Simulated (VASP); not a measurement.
Wanted: the native input for a VASP 6.6.1 run.

| Property | Result |
| --- | --- |
| Task | single point |
| Functional | PBE |
| Potentials or basis | VASP PAW PBE potentials, release 64 (Al, As) |
| Cutoff | 520 eV |
| k mesh | 6 × 6 × 6 |
| Occupations | gaussian, width 0.1 eV |
| Spin | no spin polarisation |
| Dipole correction | no |
| Further INCAR settings | ALGO = Normal; EDIFF = 1e-07; NBANDS = 11 |

The structure of AlAs lies in POSCAR:

```
AlAs
1.0
    0.0000000000      2.6484560000      2.6484560000
    2.6484560000      0.0000000000      2.6484560000
    2.6484560000      2.6484560000      0.0000000000
Al As
1 1
Direct
    0.5000000000      0.5000000000      0.5000000000
    0.0000000000      0.0000000000      0.0000000000
```

Measurements of this composition are mostly on another form, of space group No. 216.

These files were run (other wordings do the same):

INCAR

```
SYSTEM = AlAs
  PREC = Accurate
  ENCUT = 520
  EDIFF = 1E-7
  ISMEAR = 0
  SIGMA = 0.1
  LREAL = .False.
  LASPH = .True.
  NELM = 100
  ALGO = Normal
  ISIF = 2
  LWAVE = .False.
  LCHARG = .False.
  GGA = PE
  NBANDS = 11
```

KPOINTS

```
regular mesh
0
Gamma
  6 6 6
  0 0 0
```

Potentials or basis: VASP PAW PBE potentials, release 64 (Al, As).

Run with:

```sh
$ cat potpaw_PBE.64/Al/POTCAR potpaw_PBE.64/As/POTCAR > POTCAR
$ mpirun -np 1 vasp_std > vasp.out
```

It gave:

```yaml
Pressure: 1.0 GPa
Band_gap_on_the_k_mesh: none (metal or under the smearing width)
```

Run time: 10 s on 1 thread of AMD EPYC 7R43 64-Core Processor (Zen 3) (shared host), peak memory 0.11 GiB.
